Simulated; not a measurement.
Input and command of a calculation (plane waves; scalar-relativistic PAW potentials unless the input names others):

```yaml
crystal:
  lattice:
    - [0.0, 2.5436438865, 3.5967124555]
    - [2.5436438865, 0.0, 3.5967124555]
    - [2.5436438865, 2.5436438865, 0.0]
  atoms:
    - { symbol: In, position: [0.0, 0.0, 0.0] }
    - { symbol: P, position: [0.5, 0.5, 0.5] }
basis:
  ecutwfc: 420
kpoints:
  mp_grid: { grid: [16, 16, 16] }
hamiltonian:
  xc: pbesol
  hubbard: { sites: [{ species: P, l: f, u_eff: 4.0 }] }
scf:
  occupations: { method: gaussian, width: 0.15 }
  max_iter: 75
output:
  forces: true
  eigenvalues: true
  stress: true
```

```bash
dft run input.yaml --threads 1 --pin off --max-ram 2560MiB --backend cpu --events-out ev --progress --plain --runs-dir out
```

Question: What is wrong with this input?

Answer: The program refuses it, because of a U on a shell that isn't there (hamiltonian.hubbard: not typed → {"sites": [{"species": "P", "l": "f", "u_eff": 4.0}]}). Without that key it is accepted.

Abridged log:
```
Error: inconsistent input (hamiltonian.hubbard.sites[].l, hamiltonian.hubbard.sites[].shell): the file of P doesn't list 4f, and it can't be added: PBE doesn't bind the shell 4f of the free atom, whose level lies at +1.11 eV. Type an atom or ion with it (hamiltonian.pseudopotentials.projection_atoms), take another file or name another shell
```

Cost: 1 run of about 0.0095 core-minutes, on Intel Xeon Processor @ 2.50GHz (Skylake/Cascade Lake) (shared hosts).